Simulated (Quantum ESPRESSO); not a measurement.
The system is WO2.

```
CELL_PARAMETERS angstrom
4.86000 0.00000 0.00000
0.00000 4.86000 0.00000
0.00000 0.00000 2.77000
ATOMIC_POSITIONS crystal
W 0.00000 0.00000 0.00000
W 0.50000 0.50000 0.50000
O 0.30000 0.30000 0.00000
O 0.20000 0.80000 0.50000
O 0.70000 0.70000 0.00000
O 0.80000 0.20000 0.50000
```

Alike in all runs: program Quantum ESPRESSO 7.5; functional PBE; potentials or basis SSSP 1.3 efficiency PBE; cutoff 748 eV; density cutoff 5987 eV; k mesh 4 × 4 × 7; occupations gaussian, width 0.05 eV; hubbard terms W d U = 6 eV.

Task: Only the start or the spin constraint differs. Which run ends lowest in energy?
A. no spin polarisation; state nm; occupations atomic
B. collinear spin, zero start; state nm spin; fixed moment 0; occupations atomic
C. collinear spin, ferromagnetic start of up to 2 μB; state fm; occupations atomic

Result: C.

```tsv
start	free energy over the lowest (meV/atom)	net moment (μB)	site or absolute moments (μB)	gap
collinear spin, ferromagnetic start of up to 2 μB; state fm; occupations atomic	0.0	4.00	W +0.96; O -0.02	none (metal or under the smearing width)
collinear spin, zero start; state nm spin; fixed moment 0; occupations atomic	316.7	0.00	absolute 0.00	-
no spin polarisation; state nm; occupations atomic	316.7	-	-	none (metal or under the smearing width)
```

Allowing spin polarisation gains 317 meV/atom. Runs with fixed or held moments lie higher by the price of the constraint. A still lower state may exist.

Caveats: the cell is far from rest, so the order of the states can change on relaxing; forces of over 1 eV/Å show positions far from the minimum, so gaps and moduli don't describe the material at rest; U without spin polarisation on a metal has little footing (some runs); the total moment is fixed, so each spin has its own Fermi level (some runs).

Run times: 3 timed runs behind this (PBE+U single point; inputs of 6 atoms) needed 55 s to 2.1 min of wall time each, on 2 MPI ranks of Arm Neoverse V2. Launch command: `OMP_NUM_THREADS=1 mpirun -n 2 pw.x -nk 2 -in pw.in > pw.out`. The hosts were shared with other jobs.
